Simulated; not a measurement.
**LiFePO4: checking a database structure before trusting its electric field gradients**

The cell is a structure deposited in the COD.

```
CELL_PARAMETERS angstrom
10.08600 0.00000 0.00000
0.00000 5.93900 0.00000
0.00000 0.00000 4.78700
ATOMIC_POSITIONS crystal
Li 0.00000 0.00000 0.00000
Li 0.00000 0.50000 0.00000
Li 0.50000 0.00000 0.50000
Li 0.50000 0.50000 0.50000
Fe 0.27780 0.75000 0.02780
Fe 0.72220 0.25000 0.97220
Fe 0.22220 0.25000 0.52780
Fe 0.77780 0.75000 0.47220
P 0.09720 0.75000 0.58330
P 0.90280 0.25000 0.41670
P 0.40280 0.25000 0.08330
P 0.59720 0.75000 0.91670
O 0.05560 0.75000 0.25000
O 0.94440 0.25000 0.75000
O 0.44440 0.25000 0.75000
O 0.55560 0.75000 0.25000
O 0.44440 0.75000 0.75000
O 0.55560 0.25000 0.25000
O 0.05560 0.25000 0.25000
O 0.94440 0.75000 0.75000
O 0.16670 0.97220 0.80560
O 0.83330 0.47220 0.19440
O 0.33330 0.02780 0.30560
O 0.66670 0.52780 0.69440
O 0.83330 0.02780 0.19440
O 0.16670 0.52780 0.80560
O 0.66670 0.97220 0.69440
O 0.33330 0.47220 0.30560
```

Atom numbers follow the list; atoms alike are taken as one site, whose name carries the number of the first.

Method: Kohn–Sham DFT, PBE, plane waves and PAW, scalar-relativistic, collinear spin, 420 eV cutoff, Γ-centred 3×4×5 k-points, Fermi–Dirac smearing 0.02 eV. Start moments as typed (μB): 4 on each Fe, none on the rest.

Task: Do the atoms and the cell lie near the calculated equilibrium?

Result: No. The largest force is 4.9 eV/Å, on atom 13 (O: 1 P at 1.65 Å, 2 Li at 1.99 Å; also 2 Fe at 2.48–3.00 Å), and the pressure is -11.1 GPa, with principal stresses up to 20 GPa in size. Such values can come from imprecise or misplaced coordinates, missing atoms or a wrong setting of the space group; the run alone doesn't tell which, and gradients calculated on this entry can't be taken for those of the compound at ambient conditions.

Cost: a run of the calculation behind this (28 atoms in its input) took 77 s of wall time on 4 threads of Arm Neoverse V2, with a peak memory of 1.7 GiB. Command: `dft run input.yaml --threads 4 --pin off --max-ram 10240MiB --backend cpu --events-out ev --progress --plain --runs-dir out`. The host was shared, so the time is rough. The program was a development build.
